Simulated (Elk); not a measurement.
**Changing the Hamiltonian for KF**

```yaml
crystal:
  lattice:
    - [0.00000, 2.65441, 2.65441]
    - [2.65441, 0.00000, 2.65441]
    - [2.65441, 2.65441, 0.00000]
  atoms:
    - { symbol: K, position: [0.00000, 0.00000, 0.00000] }
    - { symbol: F, position: [0.50000, 0.50000, 0.50000] }
```

Atom numbers follow the list: K1, F2.

The cell is the one relaxed in the Materials Project (mp-463), not relaxed further here; entries there can be hypothetical.

These are results of Elk 11.2.3 with local patches, DFT, PBE, all-electron APW+lo, Dirac cores, scalar-relativistic bands, not measurements.

Numerical set-up: a Γ-centred 8×8×8 k mesh, Fermi–Dirac smearing of 0.0272 eV, R·Kmax = 8 on the mean sphere radius, lmax = 10, no spin polarisation; local orbitals for empty d or f shells were added to the species files; no run of a second program bears this one out, and levels, gaps and moments can depend on Elk's basis and start.

Sphere radii are held at K 2.40, F 2.00 bohr in all runs.

```
                      run  gap on the k mesh (eV)  sphere charge K1 (e)  sphere charge F2 (e)
               base (PBE)                    6.29                17.624                 9.011
   spin-orbit coupling on                    6.27                17.624                 9.011
TB-mBJ exchange potential                   10.33                17.720                 9.249
```

TB-mBJ is a potential without an energy functional, made for band gaps.

Timing: 3 timed runs behind this (inputs of 2 atoms) needed 35 to 56 s of wall time each, on one thread of Arm Neoverse V1. Launch command: `OMP_NUM_THREADS=1 elk`. The hosts were shared with other jobs.
